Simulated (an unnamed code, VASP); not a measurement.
**TaN, level by level in two programs**

```
Ta N
1.0
     0.00000    2.24042    2.24042
     2.24042    0.00000    2.24042
     2.24042    2.24042    0.00000
Ta N
1 1
Direct
  0.50000 0.50000 0.50000
  0.00000 0.00000 0.00000
```

Change from the starting cell: volume scaled by 1.04.

Single points on this cell with VASP 6.6.1 and the unnamed code. Each row is one pair of runs. Alike in all rows: spin: off; k mesh: 10 × 10 × 10; smearing: fermi-dirac, width 0.05 eV; VASP's potentials, cutoff: VASP PAW PBE potentials, release 64 (Ta_pv, N), 520 eV.

| level | unnamed code's potentials, cutoff | gap on the k mesh at the Fermi level (eV), VASP | gap on the k mesh at the Fermi level (eV), the unnamed code | pressure (GPa), VASP | pressure (GPa), the unnamed code |
| --- | --- | --- | --- | --- | --- |
| PBE | unnamed-code PAW, 420 eV | none | none | -12.4 | -13.0 |
| PBE | unnamed-code PAW earlier set, 900 eV | none | none | -12.4 | -12.7 |
| PBE | JTH PAW, 1320 eV | none | none | -12.4 | -13.1 |
| PBE | SPMS NC, 1034 eV | none | none | -12.4 | -13.1 |
| PBE | PseudoDojo standard (PBE files), 1143 eV | none | none | -12.4 | -13.2 |
| PBE | PseudoDojo stringent (PBE files), 1796 eV | none | none | -12.4 | -13.3 |
| PBE | unnamed-code NC, 1240 eV | none | none | -12.4 | -12.7 |
| PBEsol | unnamed-code PAW, 420 eV | none | none | -21.1 | -21.8 |

Pressure (GPa): the two programs differ by at most 0.9.

A gap of «none» marks a metal or a gap that the smearing closes.

Caveats: the PAW data sets were made with another functional, which shifts forces and pressure a little (VASP); the pressure holds a Pulay correction of +0.5 GPa for the finite cutoff (unnamed code); the PAW data sets come from PBE, with cores solved anew for the run's functional, which leaves a small shift of forces and pressure (unnamed code).

Wall times: PBEsol single point in the unnamed code, 1.7 s on one thread; PBE single point in the unnamed code (7 runs), 1.5 to 5 s each on 1 to 2 threads. They ran on various Arm Neoverse and Intel Xeon processors. Each time covers all that its run computed. The hosts were shared, and the unnamed code was a development build.
